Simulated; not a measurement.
Level of theory: DFT PBE, scalar-relativistic, plane waves, PAW. Settings: cutoff 420 eV, Γ-centred meshes spaced at most about 0.3 Å⁻¹, and about 0.25 Å⁻¹ or finer for metals (2π included), Gaussian smearing. Spin is collinear in cells that carry moments; the others ran without spin or lost their moments.

Each guess is relaxed in cell and atoms at zero pressure, on a coarse mesh first where it starts far from rest and then on a converged one. The steps can't lower the symmetry of the start, but it can rise. Energies are static (0 K, no zero-point motion).

Two unrelaxed guesses for Mn3Al:

A. (collinear spin from parallel moments)

```
CELL_PARAMETERS angstrom
2.13400 1.23206 4.02641
-2.13400 1.23206 4.02641
0.00000 -2.46413 4.02641
ATOMIC_POSITIONS crystal
Mn 0.50000 0.50000 0.00000
Mn 0.00000 0.50000 0.50000
Mn 0.50000 0.00000 0.50000
Al 0.50000 0.50000 0.50000
```

B. (collinear spin from parallel moments)

```
CELL_PARAMETERS angstrom
3.17737 0.00000 0.00000
0.00000 3.17737 0.00000
0.00000 0.00000 6.33065
ATOMIC_POSITIONS crystal
Mn 0.50000 0.00000 0.65417
Mn 0.00000 0.50000 0.65417
Mn 0.50000 0.50000 0.97102
Al 0.50000 0.50000 0.48360
```

Question: Where do they end, and which end is lower?

Answer: B ends lower, by 0.64 eV/atom. A: R-3m at 15.9 Å³/atom → R-3m at 18.4 Å³/atom; B: P4mm at 16.0 Å³/atom → P4mm at 16.3 Å³/atom. Counting all near atoms (those within 1.25 times the shortest distance at each site; a plus sign parts nearer from farther groups; a slash parts the counts of unlike sites), the end of A has Mn 4+2, Al 6 and the end of B has Mn 4+4/5+4, Al 5+4. End of A. Conventional cell: a = 4.375 Å, c = 13.350 Å. Mn has 4 Mn at 2.19 Å and 2 Al at 2.56 Å; Al has 6 Mn at 2.56 Å. End of B. Conventional cell: a = 3.118 Å, c = 6.720 Å. Mn on a site of symmetry 2mm is surrounded by 4 Mn at 2.21 Å, 2 Mn at 2.56 Å and 2 Al at 2.62 Å; around Al lie 5 Mn at 2.59–2.62 Å and 4 Al at 3.12 Å; Mn on a site of symmetry 4mm has 4 Mn at 2.56 Å, 1 Al at 2.59 Å and 4 Mn at 3.12 Å.

Ends held by symmetry can be saddle points. Neither end is the lowest form computed: that has the BiF3 (D0_3) type, space group Fm-3m (No. 225), is reached from a Materials Project cell and lies 0.72 eV/atom below the better end. Even the lowest of the cells shown lies +0.68 eV/atom against the elements. Another magnetic order may lie lower. Some types were kept out of the candidates beforehand, so the set may lack a known form.
